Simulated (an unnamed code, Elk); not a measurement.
AlP: density and ELF between two neighbours

```
Al P
1.0
     0.00000    2.72550    2.72550
     2.72550    0.00000    2.72550
     2.72550    2.72550    0.00000
Al P
1 1
Direct
  0.00000 0.00000 0.00000
  0.75000 0.75000 0.75000
```

Atom numbers follow the list: Al1, P2.

Conventional cell: a = 5.451 Å, b = 5.451 Å, c = 5.451 Å, α = 90.00°, β = 90.00°, γ = 90.00°. Al (atom 1) has 4 P at 2.36 Å as nearest neighbours. P (atom 2) has 4 Al at 2.36 Å as nearest neighbours.

The cell is COD entry 9008831, as deposited and not checked against the literature; nothing was relaxed. It is an old determination, and later ones may differ.

Method: Elk 11.2.3 with local patches, DFT, PBE, all-electron APW+lo, Dirac cores, scalar-relativistic bands.

Settings: a Γ-centred 10×10×10 k mesh, Fermi–Dirac smearing of 0.0816 eV, R·Kmax = 8 on the mean sphere radius, lmax = 10, no spin polarisation; local orbitals for empty d or f shells were added to the species files; the unnamed code's LAPW agrees with Elk's plain run of this crystal within 0.15 eV in the gap (where the two part, Elk's levels and gaps are left out).

The line runs from the nucleus of Al1 to its nearest neighbour, P2 or a periodic image of it, 2.360 Å away.

Sphere radii: Al 2.05, P 2.05 bohr.

The ELF can kink where the line crosses a sphere's surface.

Rows next to the minimum are withheld:

```csv
x (Å),density (e/Å³),ELF
0.080,245,0.49
0.200,45.6,0.73
0.320,15.7,0.86
0.440,4.56,0.73
0.560,1.38,0.27
1.280,0.59,0.93
1.400,0.683,0.92
1.520,0.788,0.85
1.640,0.894,0.54
1.760,1.08,0.13
1.880,2.13,0.13
2.000,8.44,0.66
2.120,38.5,0.86
2.240,126,0.35
```

Question: Where is the density lowest on the line, and how low?

Answer: 0.4 e/Å³, about 0.88 Å from Al1, where the ELF is 0.33.

Wall times with 2 atoms in the input: unnamed code, 20 s on one thread (processor not recorded). The times give a sense of scale. Some hosts were shared, so the times are rough. The unnamed code was a development build.
